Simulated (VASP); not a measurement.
Input of a VASP 6.6.1 run:

Contents of INCAR:

```
ALGO = Normal
EDIFF = 1E-7
ENCUT = 520
GGA = PE
ISIF = 2
ISMEAR = -1
LASPH = T
LCHARG = F
LREAL = F
LWAVE = F
NBANDS = 16
NELM = 100
PREC = Accurate
SIGMA = 0.02
```

Contents of KPOINTS:

```
k-points
0
Gamma
  7 7 7
```

Contents of POSCAR:

```
LaSe
1.0
    0.0000000000      3.0240000000      3.0240000000
    3.0240000000      0.0000000000      3.0240000000
    3.0240000000      3.0240000000      0.0000000000
La Se
1 1
Direct
    0.0000000000      0.0000000000      0.0000000000
    0.5000000000      0.5000000000      0.5000000000
```

Potentials or basis: VASP PAW PBE potentials, release 64 (La, Se).

Launch:

```sh
$ cat potpaw_PBE.64/La/POTCAR potpaw_PBE.64/Se/POTCAR > POTCAR
$ mpirun -np 1 vasp_std > vasp.out
```

(1) Predict the pressure.

(2) What does it give for the band gap on the k mesh?

Results:

(1) 2.1 GPa.

(2) none (metal or under the smearing width).

Run time: the PBE single point behind this (2 atoms in its input) took 38 s (wall time) on one MPI rank of Intel Xeon Platinum 8375C (Ice Lake). The host was shared with other jobs, which can slow a run.
